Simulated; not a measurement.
ZrO2 (P2_1/c) from a database structure, relaxed with r2SCAN: space group P2_1/c (No. 14), monoclinic; a = 5.154 Å, b = 5.226 Å, c = 5.331 Å, β = 99.4° in the conventional setting, 11.80 Å³ an atom. Zr has 7 O at 2.05–2.27 Å; O has 3 Zr at 2.05–2.16 Å; O has 4 Zr at 2.15–2.27 Å. It was then strained (uniaxial along z, other directions held), atoms relaxed again within the symmetry left. Unstrained, HSE06 gives 5.208 eV (Γ → Y₂, 4×4×4 mesh), and the band edges keep their places in every row. Stress is positive in compression. (Simulation; spin polarisation is off.)

Axes as in this cell:
```yaml
crystal:
  lattice:
    - [5.15391, 0.00000, 0.00128]
    - [0.00000, 5.22593, 0.00000]
    - [-0.87255, 0.00000, 5.25890]
  atoms:
    - { symbol: Zr, position: [0.72387, 0.95788, 0.79028] }
    - { symbol: Zr, position: [0.72387, 0.54212, 0.29028] }
    - { symbol: Zr, position: [0.27613, 0.45788, 0.70972] }
    - { symbol: Zr, position: [0.27613, 0.04212, 0.20972] }
    - { symbol: O, position: [0.06891, 0.16702, 0.84457] }
    - { symbol: O, position: [0.06891, 0.33298, 0.34457] }
    - { symbol: O, position: [0.55036, 0.25729, 0.02213] }
    - { symbol: O, position: [0.44964, 0.75729, 0.47787] }
    - { symbol: O, position: [0.55036, 0.24271, 0.52213] }
    - { symbol: O, position: [0.44964, 0.74271, 0.97787] }
    - { symbol: O, position: [0.93109, 0.66702, 0.65543] }
    - { symbol: O, position: [0.93109, 0.83298, 0.15543] }
```

```csv
strain (%),ε,"ΔE_g, HSE06 (eV)","Δσ_zz, r2SCAN (GPa)"
-1.0,-0.0100,+0.009,+2.35
+1.0,+0.0100,+0.032,-2.63
+3.0,+0.0300,+0.124,-8.27
```

Problem. Fit ΔE_g = a x + b x² to these rows by least squares, with x = ε.

Solution. The normal equations take Σx² = 1.100e-03, Σx³ = 2.700e-05, Σx⁴ = 8.300e-07, ΣxΔE = 3.950e-03 and Σx²ΔE = 1.157e-04, and give a = +0.84 eV, b = +112.1 eV; the largest residual is 0.012 eV.

Problem. Fit the change of σ_zz in the same way.

Solution. Δσ_zz = -247.5 x + (-950) x² GPa. The slope, 248 GPa, is C₃₃ in these axes.

Problem. Predict the withheld row at +2.0 % (x = +0.0200).

Solution. ΔE_g ≈ +0.84 × (+0.0200) + (112.1) × (+0.0200)² = +0.062 eV, and Δσ_zz ≈ -5.33 GPa. The runs give +0.077 eV and -5.47 GPa, off by +0.015 eV and -0.14 GPa.

Wall-clock times with 12 atoms in the input: r2SCAN single point (5 runs), 4.8 to 12 s each; HSE06 single point (5 runs), 75 s to 1.7 min each. They ran on one NVIDIA H100 GPU, with 2 threads of AMD EPYC 7R13 (Zen 3). Each time covers all that its run computed. The hosts were shared, so the times are rough. The program was a development build.
